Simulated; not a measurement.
Input, command and steps of a relaxation.

```yaml
crystal:
  lattice:
    - [3.2705474659, 0.0, 0.0]
    - [0.0, 3.2705474659, 0.0]
    - [0.0, 0.0, 3.2705474659]
  atoms:
    - { symbol: Sc, position: [0.5, 0.5, 0.5] }
    - { symbol: Pt, position: [0.0, 0.0, 0.0] }
basis:
  ecutwfc: 420
kpoints:
  mp_grid: { grid: [14, 14, 14] }
hamiltonian:
  xc: pbesol
scf:
  occupations: { method: gaussian, width: 0.1 }
output:
  forces: true
  stress: true
  eigenvalues: true
relax:
  adjacent_minimum: "off"
  f_tol: 0.008
  max_steps: 50
  cell: { stress_tol: 0.08, p_target: -1.0 }
```

```bash
dft run input.yaml --threads 1 --pin off --max-ram 2560MiB --backend cpu --events-out ev --progress --plain --runs-dir out
```

The calculation used DFT PBEsol, scalar-relativistic, plane waves, PAW.

Of 4 frames 3 are shown, positions in Å and forces in eV/Å; the SCF threshold varies from step to step. Steps run on the plane waves of an earlier cell, with a Pulay correction in the pressure. The basis is chosen afresh for the last frame, the zero of the energies, and at times for earlier ones too; energy and pressure step there, also at an unchanged geometry. The relaxation lowers the enthalpy F + PV at the target pressure, so the free energy itself can rise. The mark taken_back stands on steps that the optimiser undid.

```xyz
2
Lattice="3.2705 0.0000 0.0000 0.0000 3.2705 0.0000 0.0000 0.0000 3.2705" Properties=species:S:1:pos:R:3:forces:R:3 pbc="T T T" step=1 free_energy_over_end_meV_per_atom=0.40 pressure_GPa=-1.44
Sc    1.6353    1.6353    1.6353    0.0000    0.0000    0.0000
Pt    0.0000    0.0000    0.0000    0.0000    0.0000    0.0000
2
Lattice="3.2613 0.0000 0.0000 0.0000 3.2613 0.0000 0.0000 0.0000 3.2613" Properties=species:S:1:pos:R:3:forces:R:3 pbc="T T T" step=2 free_energy_over_end_meV_per_atom=-0.39 pressure_GPa=-0.19 taken_back
Sc    1.6307    1.6307    1.6307    0.0000    0.0000    0.0000
Pt    0.0000    0.0000    0.0000    0.0000    0.0000    0.0000
2
Lattice="3.2673 0.0000 0.0000 0.0000 3.2673 0.0000 0.0000 0.0000 3.2673" Properties=species:S:1:pos:R:3:forces:R:3 pbc="T T T" step=4 free_energy_over_end_meV_per_atom=0.00 pressure_GPa=-1.00
Sc    1.6336    1.6336    1.6336    0.0000    0.0000    0.0000
Pt    0.0000    0.0000    0.0000    0.0000    0.0000    0.0000
```

Time: 14 s on 1 thread of Arm Neoverse V2, on a shared host, peak memory 0.37 GiB.

Spin–orbit coupling is left out, which can shift energies with elements as heavy as these.